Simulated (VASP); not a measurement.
Runs of VASP 6.6.1 on MnS. Symmetry: Fm-3m, No. 225, cubic system. Conventional cell: a = 4.703 Å, b = 4.703 Å, c = 4.703 Å, α = 90.00°, β = 90.00°, γ = 90.00°. Mn (site symmetry m-3m) is surrounded by 6 S at 2.35 Å. Around S (site symmetry m-3m) lie 6 Mn at 2.35 Å. 

```tsv
cell	target pressure	gap on the mesh (eV)	pressure (GPa)	moment (μB)
relaxed to 20 GPa	20 GPa	none	20.0	3.46
relaxed to 30 GPa	30 GPa	none	30.0	2.95
relaxed to 12 GPa	12 GPa	none	12.0	(a)
relaxed to 40 GPa	40 GPa	none	40.0	2.81
```

Alike in all rows: task relaxation of cell and atoms; level PBE; potentials or basis VASP PAW PBE potentials, release 64 (Mn_pv, S); spin collinear, ferromagnetic start; k mesh 14 × 14 × 14; cutoff (eV) 700; smearing gaussian 0.1 eV.

Question: Fill in the values left out.

Answer: (a) 3.88.

Caveats: the cell is relaxed towards a set pressure, so the enthalpy falls and the energy may rise; a cell with one magnetic atom can't hold antiferromagnetic order, which such compounds often take; semilocal functionals often make such compounds metallic where correlation or magnetic order opens a gap, which also shifts bond lengths; the pressure on the cell as given is tens of GPa (some runs); the relaxation stopped at its first step, so nothing moved (some runs).

A gap of «none» marks a metal or a gap under the smearing width.

Timing: 4 timed runs behind this (PBE cell relaxation; inputs of 2 atoms) took 1.9 to 7.8 min of wall time each, on one MPI rank of Intel Xeon Platinum 8488C (Sapphire Rapids). Launch command: `mpirun -np 1 vasp_std > vasp.out`. The hosts were shared, so the times are rough.
